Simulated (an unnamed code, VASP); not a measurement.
## InAs in two plane-wave programs

Aim: how closely do two programs agree when they are given the same cell, functional and k mesh? The cell is taken from a series of runs on this material, whose earlier steps may have relaxed, scaled, displaced or heated it; both programs get it as it stands.

Method: plane waves, with VASP 6.6.1 beside it; LDA, in the unnamed code.

### Step 1. Set-up

Symmetry: I-4m2, No. 119, tetragonal system. Conventional cell: a = 4.431 Å, b = 4.431 Å, c = 5.741 Å, α = 90.00°, β = 90.00°, γ = 90.00°. As has 4 In at 2.64 Å nearest. Nearest to In lie 4 As at 2.64 Å. Farther neighbours are not listed.

Structure file:

```cif
data_structure
_symmetry_space_group_name_H-M 'P 1'
_symmetry_Int_Tables_number 1
_cell_length_a 4.2495
_cell_length_b 4.2495
_cell_length_c 4.4313
_cell_angle_alpha 58.574
_cell_angle_beta 58.574
_cell_angle_gamma 62.851
_cell_volume 56.37
loop_
_atom_site_label
_atom_site_type_symbol
_atom_site_fract_x
_atom_site_fract_y
_atom_site_fract_z
_atom_site_occupancy
As1 As 0.75000 0.75000 0.75000 1
In2 In 0.00000 0.00000 0.00000 1
```

### Step 2. The unnamed code: zone-centre phonons, LDA

The unnamed code runs on its PAW soft_1 files.

Second derivatives magnify differences that forces hide, and they need a tight electronic threshold.

Input file input.yaml:

```yaml
crystal:
  lattice:
    - [0.0, 3.1334281142, 2.870571712]
    - [3.1334281142, 0.0, 2.870571712]
    - [3.1334281142, 3.1334281142, 0.0]
  atoms:
    - { symbol: As, position: [0.75, 0.75, 0.75] }
    - { symbol: In, position: [0.0, 0.0, 0.0] }
kpoints:
  mp_grid: { grid: [12, 12, 12] }
hamiltonian:
  xc: lda
  pseudopotentials: { kind: paw, paw: { folder: soft_1 }, xc_functional: pbe }
scf:
  occupations: { method: methfessel_paxton, width: 0.2 }
output:
  eigenvalues: true
phonons:
  method: dfpt
```

On the command line:

```
dft run input.yaml --threads 4 --pin off --max-ram 10240MiB --backend cpu --events-out ev --progress --plain --runs-dir out
```

Numbers of over 12 decimals in the logs are rounded to 6 here.

Log:

```text
zone centre: on kpoints.mp_grid the ground state, and the responses unless they are solved on pairs of k-points, stand on 280 of the mesh's 1728 k-points, reduced under 4 symmetry operations, with k and −k counted as one. Each operation leaves every solved displacement unchanged or reverses it
Engine: dft, aarch64-unknown-linux-gnu
Pseudopotentials: kind: paw
Pseudopotential: As, paw, valence charge 15, recommended cutoff 420 eV (normal), soft_1/As.paw
Pseudopotential: In, paw, valence charge 13, recommended cutoff 420 eV (normal), soft_1/In.paw
Functional definition: SPW92
  exchange = slater_x
  correlation = pw_c
Crystal: 2 atoms, lattice volume = 56.369 Å³
Basis set: ecut = 420 eV, 1121 PW (Γ), exchange–correlation on 60×60×60 points (8 copies of the dense FFT grid, shifted against one another)
Bands: 18, of which v1, the nominal top of the filled ones, is band 14 counted from 1 (13 counted from 0)
Symmetry: 8 space group operations
k-points: 280 of 1728 (irreducible under 4 space group operations, time reversal used)
Non-local potential: As, projectors of the file, l = 0: 2, l = 1: 2, l = 2: 3, l = 3: 1
Non-local potential: In, projectors of the file, l = 0: 2, l = 1: 2, l = 2: 2, l = 3: 1
PAW form: soft (Blöchl's): semilocal exchange-correlation on the pseudo side does not see the compensation charge
PAW frozen core: As, regenerated for the run's functional, and the local potential with it (the file was generated under x = pbe(κ = 0.804, μ = 0.219515), c = pbe(β = 0.066725))
PAW frozen core: In, regenerated for the run's functional, and the local potential with it (the file was generated under x = pbe(κ = 0.804, μ = 0.219515), c = pbe(β = 0.066725))
PAW one-centre angular grid: As, 590 points (default); XC on 64 Gauss nodes
PAW one-centre angular grid: In, 590 points (default); XC on 64 Gauss nodes
Initial density: superposition of atomic densities (chi_scale 0.1, normalization cell, long waves kept (reshape's long-wave potential 0.00 eV rms))
Initial wavefunctions: pseudopotential atomic-orbital guess
Functional: x = slater, c = lda
SCF iter   1: F=—  HF=-10231.385477 eV  |F-HF|=—  |Δ(HF+E_count)|=         —  Δρ=2.70e-2  dr2=3.64e-1  ethr=3.10e-3  ⟨swp⟩=5.2  Hψ=25756  notcnv=0
preconditioner: auto → none  [insulator: Δε(μ)=0.209 eV  Ē_g=14.555 eV  σ=0.200 eV  W_gap=0.76  n_scr=14 (ndim 8)  ℏωp=21.0 eV  f_vac=0.010  D(μ)=0.03/eV (n_scr^D=0)  ε∞_Penn≈3.1]
SCF iter   2: F=—  HF=-10231.280991 eV  |F-HF|=—  |Δ(HF+E_count)|=   1.04e-1  S|Δr|=    0.00e0  Δρ=1.19e-2  dr2=6.02e-2  ethr=1.30e-3  ⟨swp⟩=2.0  Hψ=8344  notcnv=0
SCF iter   3: F=—  HF=-10231.266341 eV  |F-HF|=—  |Δ(HF+E_count)|=   1.47e-2  S|Δr|=    0.00e0  Δρ=2.38e-3  dr2=7.32e-3  ethr=2.15e-4  ⟨swp⟩=3.0  Hψ=8960  notcnv=0
SCF iter   4: F=—  HF=-10231.263426 eV  |F-HF|=—  |Δ(HF+E_count)|=   2.92e-3  S|Δr|=    0.00e0  Δρ=6.17e-4  dr2=1.06e-4  ethr=2.62e-5  ⟨swp⟩=2.4  Hψ=8884  notcnv=0
SCF iter   5: F=—  HF=-10231.263448 eV  |F-HF|=—  |Δ(HF+E_count)|=   2.27e-5  S|Δr|=    0.00e0  Δρ=1.65e-4  dr2=5.31e-6  ethr=3.78e-7  ⟨swp⟩=2.7  Hψ=8971  notcnv=0
SCF iter   6: F=—  HF=-10231.263454 eV  |F-HF|=—  |Δ(HF+E_count)|=   5.45e-6  S|Δr|=    0.00e0  Δρ=1.11e-5  dr2=3.17e-8  ethr=1.90e-8  ⟨swp⟩=2.4  Hψ=7403  notcnv=0
SCF iter   7: F=—  HF=-10231.263454 eV  |F-HF|=—  |Δ(HF+E_count)|=   2.37e-7  S|Δr|=    0.00e0  Δρ=5.40e-6  dr2=1.48e-8  ethr=1.13e-10  ⟨swp⟩=2.0  Hψ=8964  notcnv=0
SCF iter   8: F=—  HF=-10231.263454 eV  |F-HF|=—  |Δ(HF+E_count)|=   1.03e-8  S|Δr|=    0.00e0  Δρ=7.12e-7  dr2=1.24e-10  ethr=5.30e-11  ⟨swp⟩=2.0  Hψ=8960  notcnv=0
SCF iter   9: F=-10231.263454 eV  HF=-10231.263454 eV  |F-HF|=3.64e-12  |Δ(HF+E_count)|=  1.46e-11  S|Δr|=    0.00e0  Δρ=9.12e-8  dr2=2.43e-12  ethr=1.00e-12  ⟨swp⟩=5.5  Hψ=20753  notcnv=0
SCF 1 converged in 9 iterations: F = -10231.263454 eV  dr2 = 2.43e-12
  greatest PAW one-centre occupation: 0.999 electrons in one spin orbital (limit 2), on the As atom at site 0 (counted from 0), in its partial waves of l = 2
DFPT response loops at Γ: preconditioner auto → Kerker (q_TF=auto, 2.428 Å⁻¹) (partly filled bands, converged f_vac=0.089); β = 1.00, the filter's whole step (`scf.mixing.beta` (0.50) is not read by the response loops under this deck's `scf.mixing.preconditioner`; to damp them name `kerker` or `kerker_dos`, under which they read `scf.mixing.beta`, and type it under 1.00, their step now; both keys bind the ground state too); Broyden in place of MSR1
SCF converged after 9 iterations
Stability not checked: this state was not tested for a lower state beside it, because cold or Methfessel-Paxton smearing, or corrected tetrahedra, fill the levels in a way that the test cannot read (fill_not_monotonic; see scf.lower_state_search)
Free energy (F): -10231.263454 eV
Harris-Foulkes:  -10231.263454 eV  (|F-HF|=3.64e-12)
Internal energy: -10231.263907 eV  (E = F + TS)
E sigma→0 (E₀):  -10231.263567 eV
Entropy (-TS):   0.000454 eV (0.227 meV/atom)
Fermi energy:    7.228531 eV
Step filling:    the computed levels leave a gap of 0.2143 eV = 1.1 smearing widths at the electron count; against every level under it full and every level over it empty, smearing changes F+E_penalty+E_count by +0.196 meV and its σ→0 estimate by +0.083 meV
--- Per-component energies (eV) ---
  E_band       = -333.197293
  E_kinetic    = 317.526988
  E_local      = -3506.543232  (includes V_loc(G=0)·N_el)
  E_nonlocal   = -59.507642
  E_hartree    = 1738.277414
  E_xc         = -211.919276
  E_vxc        = -164.140829  (∫ρ·V_xc dr)
  E_paw        = -6001.721517  (= ΣΔE_a)
  E_vpaw       = -397.087472  (= ΣTr[D̂ρ^β])
  E_aug_tail   = 0.000078  (compensation charges beyond the density's cutoff)
  E_ewald      = -2509.736484
  E_core_change = 2.359764  (= ΣΔE_core)
  E_smearing   = 0.000454  (= −TS)
  E_closure    = 0.000000  (closes the sum)
  Σ components = -10231.263454   (vs F -10231.263454, Δ=0.00e0)
--- Band table (eV; the first three rows and the last of 280) ---
  k-point 0: bands = [... 10 lower, -4.6913, 6.5294, 6.9767, 6.9767, 7.3409, 10.8511, 11.0336, 11.0336]
  k-point 1: bands = [... 10 lower, -4.6211, 5.6550, 6.8761, 7.1265, 7.7555, 10.8272, 11.1526, 11.1864]
  k-point 2: bands = [... 10 lower, -4.4185, 4.4914, 6.6308, 6.9565, 8.1391, 11.0220, 11.3988, 11.6323]
  k-point 279: bands = [... 10 lower, -2.6094, 1.6019, 4.5349, 4.5349, 8.3321, 8.5581, 16.0912, 16.0912]
--- Phonons (Γ-DFPT): 4 representative perturbations + reference, on 280 of 1728 k-points (Σ response iterations 12) ---
  k mesh reduced under 4 symmetry operations, with k and −k counted as one. Each operation leaves every solved displacement unchanged or reverses it
  ASR residual: 8.840e-5 → 0.000e0 eV/Å²; symmetrization residual: 2.141e-5 eV/Å²
  ASR residual per site (eV/Å²): 3.79e-5 8.84e-5
  Γ frequencies (cm⁻¹): 0.00 0.00 0.00 201.08 205.58 205.58
  non-analytic LO–TO correction: not included (Born effective charges unavailable; polar crystals: no LO–TO splitting at Γ)
```

The job ended after 36 s (4 threads of Arm Neoverse V1, shared host; peak memory 1 GiB).

[end of part 1 of 2]

[Lines on the potential files, build, host, timing and source positions are cut from VASP's logs without a mark.]

[Logs are printed without paths, hosts, clocks, repeated set-up lines and the standing remarks that a program may print on its own settings, such as how far it seeks lower states.]

[Hosts, paths, dates, database ids (printed as entryN), source tags and the programs' standing remarks are cut or masked in the printed files.]

[VASP runs that did not converge can be left out without a line of their own.]
